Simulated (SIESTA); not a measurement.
Crystal: Mg2TeS.

```xyz
4
Lattice="2.1548 1.2441 7.0815 -2.1548 1.2441 7.0815 0.0000 -2.4881 7.0815" Properties=species:S:1:pos:R:3 pbc="T T T"
Te    0.0000    0.0000   18.6294
S     0.0000    0.0000    7.9429
Mg    0.0000    0.0000   10.4087
Mg    0.0000    0.0000    0.1971
```

The cell comes from a database or a generator and needn't be the stable form of this composition.

- Program: SIESTA 5.4.2
- Task: single point
- Functional: PBEsol
- Potentials or basis: PseudoDojo 0.4 standard (PBEsol files)
- Basis: DZP (energy shift 0.003 Ry; two zetas on semicore shells)
- Grid cutoff: 800 Ry
- Energy shift: 0.003 Ry
- k mesh: 7 × 7 × 7
- Occupations: fermi-dirac, width 0.05 eV
- Spin: no spin polarisation

On this cell: pressure -0.3 GPa; largest force 0.058 eV/Å; band gap on the k mesh 1.33 eV, direct.

The same run follows on a disturbed copy (atoms moved at random, drawn with an rms of 0.05 Å):

```
Te S Mg
1.0
     2.15477    1.24406    7.08151
    -2.15477    1.24406    7.08151
     0.00000   -2.48811    7.08151
Te S Mg
1 1 2
Direct
  0.87390 0.87221 0.87422
  0.37167 0.37477 0.37489
  0.50022 0.48349 0.48371
  0.00379 0.01190 0.01043
```

Question: What changes?

Answer: The energy moves by +5.4 meV/atom; pressure -0.1 GPa; largest force 0.503 eV/Å; band gap on the k mesh 1.34 eV, direct.

Forces in eV/Å, atoms in the order of the input:
```
Te   0.177  0.132  0.452
S   -0.026 -0.002 -0.227
Mg  -0.190 -0.138 -0.121
Mg   0.040  0.008 -0.104
```

Stress tensor (GPa, compression positive):
```
-0.13 -0.27  0.18
-0.27  0.30  0.15
 0.18  0.15 -0.39
```

Caveats: spin-orbit coupling is left out, which moves the levels of the heavy elements; an odd mesh through Γ misses points on the zone boundary, where band edges often lie; the basis of atomic orbitals isn't converged, which shifts pressures, moduli and gaps.

Of two timed runs behind this (PBEsol single point; inputs of 4 atoms), the shorter took 2.2 min of wall time and the longer 2.4 min, on one thread of Arm Neoverse V2. Launch command of the longer: `siesta < Mg2TeS.fdf > Mg2TeS.out 2>&1`. The hosts were shared, so the times are rough.
